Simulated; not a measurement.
## TaAl3 under changes of volume

One of the cells (15.751 Å³/atom); the others are scaled copies at fixed shape and fractional positions:

```
CELL_PARAMETERS angstrom
-1.92060 1.92060 4.27010
1.92060 -1.92060 4.27010
1.92060 1.92060 -4.27010
ATOMIC_POSITIONS crystal
Ta 0.50000 0.50000 0.00000
Al 0.25000 0.75000 0.50000
Al 0.75000 0.25000 0.50000
Al 0.00000 0.00000 0.00000
```

| Item | Value |
| --- | --- |
| Program | unnamed code |
| Functional | PBE |
| Potentials or basis | built-in PAW |
| Cutoff | 420 eV (not typed: the program's choice for these potentials) |
| k mesh | 10 × 10 × 10 |
| Occupations | fermi-dirac, width 0.05 eV |
| Spin | no spin polarisation |

```tsv
volume (Å³/atom)	energy over the lowest point (meV/atom)	pressure (GPa)
14.806	37.43	11.4
15.121	18.70	7.8
15.436	6.64	4.6
15.751	0.59	1.7
16.066	0.00	-1.0
16.381	4.34	-3.4
16.696	?	?
```

Task: What does the run at 16.696 Å³/atom give?

Result: Energy over the lowest point 13.14 meV/atom; pressure -5.5 GPa.

Worked out: A Birch-Murnaghan fit of order 3 (a polynomial in V^(-2/3)) to the other rows has its minimum at 15.94 Å³/atom with B0 = V·E''(V) = 132 GPa and B' = 4.0 at fixed shape and positions, which overstates the stiffness. It gives 13.15 meV/atom at 16.696 Å³/atom, against the run's 13.14, and -dE/dV = -5.5 GPa, against -5.5.

Energies are extrapolated to zero smearing.

Cost: 7 timed runs behind this (PBE single point; inputs of 4 atoms) took 2.9 to 5.3 s of wall time each (median 3.7 s), on 2 threads of Intel Xeon at 2.7 GHz. Launch command: `dft run input.yaml --threads 2 --pin off --max-ram 5120MiB --backend cpu --events-out ev --progress --plain --runs-dir out`. The hosts were shared, so the times are rough. The program was a development build.
